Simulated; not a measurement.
**Polymorphs and borrowed structures of MgAl₂C₂**

MgAl₂C₂ was placed in 4 structures, taken from a database of computed structures, borrowed from other compounds or built from prototypes, and relaxed with PBEsol and then r2SCAN+rVV10 in a PAW code, symmetry kept. Energies are static, from a final single point; gaps are the least over its mesh and special points. Computed values for non-magnetic cells; some structures come from databases, others from prototypes and may be hypothetical.

```tsv
start	ends in	volume (Å³/atom)	energy, r2SCAN+rVV10 (meV/atom)	gap, r2SCAN+rVV10 (eV)	shaken (PBEsol)
database cell P-3m1 (5 atoms)	P-3m1	11.35	0	2.14	returns (10 atoms)
BaAg2O2 type (No. 141)	I4_1/amd	12.82	789	metal	not tested
BaCu2S2 type (No. 139)	I4/mmm	12.64	542	0.15	falls 343 meV
CaBe2N2 type (No. 140)	I4/mcm	12.60	548	0.03	not tested
```
Energies count from the lowest cell; the last column tells what a randomly displaced small cell does when relaxed without symmetry, which tests only the distortions that fit it.

Of the symmetric cells the lowest is the one started from database cell P-3m1 (5 atoms), which ends in P-3m1 (No. 164), 542 meV an atom below the next (BaCu2S2 type (No. 139)). Other structures, not tried here, could lie lower.

The falls are PBEsol's, in meV an atom on the shaken cell's own mesh; a cell that falls isn't a minimum, and its place in the table may change once it distorts.

The cells in order of energy (the first three):
- database cell P-3m1 (5 atoms): P-3m1, 11.35 Å³ an atom. Around Mg lie 6 C at 2.49 Å; around Al lie 4 C at 2.00–2.19 Å; around C lie 4 Al at 2.00–2.19 Å and 3 Mg at 2.49 Å.
- BaCu2S2 type (No. 139): I4/mmm, 12.64 Å³ an atom. Around Mg lie 8 C at 2.94 Å and 8 Al at 3.12 Å; around Al lie 4 C at 2.01 Å and 4 Mg at 3.12 Å; around C lie 4 Al at 2.01 Å and 4 Mg at 2.94 Å.
- CaBe2N2 type (No. 140): I4/mcm, 12.60 Å³ an atom. Mg has 8 C at 2.85 Å and 8 Al at 2.95 Å and 2 Mg at 2.98 Å; Al has 3 C at 1.87–1.94 Å and 4 Mg at 2.95 Å; C has 3 Al at 1.87–1.94 Å and 4 Mg at 2.85 Å.

The lowest symmetric cell:
```yaml
crystal:
  lattice:
    - [3.36935, 0.00000, 0.00000]
    - [-1.68467, 2.91794, 0.00000]
    - [0.00000, 0.00000, 5.77229]
  atoms:
    - { symbol: Mg, position: [0.00000, 0.00000, 0.00000] }
    - { symbol: Al, position: [0.66667, 0.33333, 0.35031] }
    - { symbol: Al, position: [0.33333, 0.66667, 0.64969] }
    - { symbol: C, position: [0.33333, 0.66667, 0.26977] }
    - { symbol: C, position: [0.66667, 0.33333, 0.73023] }
```

Wall-clock times with 5 to 10 atoms in the input: r2SCAN+rVV10 single point (4 runs), 6.3 to 20 s each; PBEsol relaxation (6 runs), 11 s to 7.8 min each; r2SCAN+rVV10 relaxation (4 runs), 32 to 97 s each. They ran on 2 to 4 threads of various AMD EPYC, Arm Neoverse and Intel Xeon processors. Launch command of the longest: `dft run input.yaml --threads 2 --pin off --max-ram 2211MiB --backend cpu --events-out ev --progress --plain --runs-dir out`. Each time covers all that its run computed. The hosts were shared, and the program was a development build.
